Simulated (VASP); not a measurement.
The system is TiClO.

```xyz
6
Lattice="3.3800 0.0000 0.0000 0.0000 3.7900 0.0000 0.0000 0.0000 8.0300" Properties=species:S:1:pos:R:3 pbc="T T T"
Ti    1.6900    0.0000    7.0503
Ti    0.0000    1.8950    0.9797
Cl    0.0000    0.0000    5.4604
Cl    1.6900    1.8950    2.5696
O     0.0000    0.0000    0.5220
O     1.6900    1.8950    7.5080
```

| Property | Result |
| --- | --- |
| Program | VASP 6.6.1 |
| Task | relaxation of cell and atoms |
| Functional | LDA |
| Potentials or basis | VASP PAW LDA potentials, release 64 (Ti_sv, Cl, O) |
| Cutoff | 600 eV |
| k mesh | 6 × 5 × 3 |
| Occupations | fermi-dirac, width 0.05 eV |
| Spin | no spin polarisation |

At the start: pressure -5.0 GPa; volume 17.14 Å³/atom.

Task: Where does the relaxation end?

Result: Over 29 steps the energy falls by 137.0 meV/atom and the volume is 15.22 Å³/atom (-11.2 %); space group Pmmn (No. 59, to 0.05 Å).

Step by step:
| step | energy change (eV) | largest force (eV/Å) | pressure (GPa) | volume (Å³) |
| --- | --- | --- | --- | --- |
| 1 | 0.0000 | 1.8589 | -5.03 | 102.87 |
| 2 | -0.2646 | 0.4758 | 4.32 | 95.01 |
| 3 | -0.3033 | 0.2877 | 1.42 | 96.95 |
| 4 | -0.5043 | 0.4916 | 1.09 | 95.79 |
| 5 | -0.5201 | 0.7046 | 1.35 | 95.31 |
| 6 | -0.5684 | 0.5528 | -1.97 | 97.03 |
| 7 | -0.5688 | 0.5303 | -1.88 | 96.98 |
| 8 | -0.6222 | 0.6594 | -1.38 | 96.16 |
| 9 | -0.7221 | 0.6702 | -0.19 | 93.64 |
| 10 | -0.7627 | 0.4113 | 0.53 | 92.59 |
| 11 | -0.7652 | 0.3876 | 0.37 | 92.79 |
| 12 | -0.7981 | 0.2438 | 0.30 | 92.90 |
| 13 | -0.8162 | 0.1012 | 0.28 | 92.97 |
| 14 | -0.8162 | 0.1045 | 0.28 | 92.98 |
| 15 | -0.8171 | 0.0704 | -0.63 | 93.45 |
| 16 | -0.8173 | 0.0565 | -0.35 | 93.31 |
| 17 | -0.8186 | 0.0416 | -0.12 | 93.07 |
| 18 | -0.8188 | 0.0465 | 0.03 | 92.93 |
| 19 | -0.8196 | 0.0520 | -0.09 | 92.82 |
| 20 | -0.8198 | 0.0606 | -0.17 | 92.75 |
| 21 | -0.8205 | 0.0509 | -0.08 | 92.47 |
| 22 | -0.8208 | 0.0427 | -0.01 | 92.23 |
| 23 | -0.8206 | 0.0648 | 0.14 | 91.75 |
| 24 | -0.8209 | 0.0387 | 0.03 | 92.09 |
| 25 | -0.8215 | 0.0114 | -0.01 | 91.88 |
| 26 | -0.8218 | 0.0376 | -0.05 | 91.61 |
| 27 | -0.8220 | 0.0246 | 0.05 | 91.47 |
| 28 | -0.8222 | 0.0222 | 0.20 | 91.26 |
| 29 | -0.8223 | 0.0044 | 0.00 | 91.31 |

Final structure:
```
Ti Cl O
1.0
     3.19925    0.00000    0.00000
     0.00000    3.97891    0.00000
     0.00000    0.00000    7.17311
Ti Cl O
2 2 2
Direct
  0.50000 0.00000 0.91105
  0.00000 0.50000 0.08895
  0.00000 0.00000 0.66395
  0.50000 0.50000 0.33605
  0.00000 0.00000 0.08076
  0.50000 0.50000 0.91924
```

Cost: the LDA cell relaxation behind this (6 atoms in its input) took 30 min (wall time) on one MPI rank of Intel Xeon Platinum 8559C (Emerald Rapids). The command was `mpirun -np 1 vasp_std > vasp.out`. The host was shared with other jobs, which can slow a run.
